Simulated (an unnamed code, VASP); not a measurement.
CaF2 in VASP and in the unnamed code

```
CELL_PARAMETERS angstrom
0.00000 2.75588 2.75588
2.75588 0.00000 2.75588
2.75588 2.75588 0.00000
ATOMIC_POSITIONS crystal
Ca 0.00000 0.00000 0.00000
F 0.75000 0.75000 0.75000
F 0.25000 0.25000 0.25000
```

The cell comes from a database or a generator and needn't be the stable form of this composition.

Alike in both runs: functional PBE; k mesh 8 × 8 × 8; occupations gaussian, width 0.02 eV; no spin polarisation.

The unnamed code relaxed the structure, and its values are those at the end. VASP's run is a single point on that final structure, the one shown.

```csv
,VASP,unnamed code
version,VASP 6.6.1,unnamed code
potentials or method,"VASP PAW PBE potentials, release 64 (Ca_sv, F)","scalar-relativistic, plane waves, PAW"
plane-wave cutoff (eV),520,420
valence electrons in the cell,24,24
```

The unnamed code gave:

```
gap on the k mesh at the Fermi level (eV) : 7.14
least direct gap on the mesh (eV)         : 7.39
pressure (GPa)                            : 0.0
```

**Question.** Estimate VASP's values.

**Answer.** gap on the k mesh at the Fermi level (eV): 7.12; least direct gap on the mesh (eV): 7.37; pressure (GPa): 0.3.

With one functional, cell and mesh, what is left measures potentials, basis and numerics.

A k mesh can miss the band edges. PBE gaps usually lie below the measured ones, often by a third to a half.

Run times:

|  | VASP | unnamed code |
| --- | --- | --- |
| wall time | not given | 0.97 s |
| run on | 1 core | 4 threads |
| processor | Intel Xeon Platinum 8559C (Emerald Rapids) | Intel Xeon Platinum 8375C (Ice Lake) |
| launch command | `mpirun -np 1 vasp_std > vasp.out` | `dft run input.yaml --threads 4 --pin off --max-ram 6144MiB --backend cpu --events-out ev --progress --plain --runs-dir out` |

Each time is that of a single run on a shared host, so it is rough. The unnamed code's time covers its whole relaxation, of 3 steps. The unnamed code was a development build.
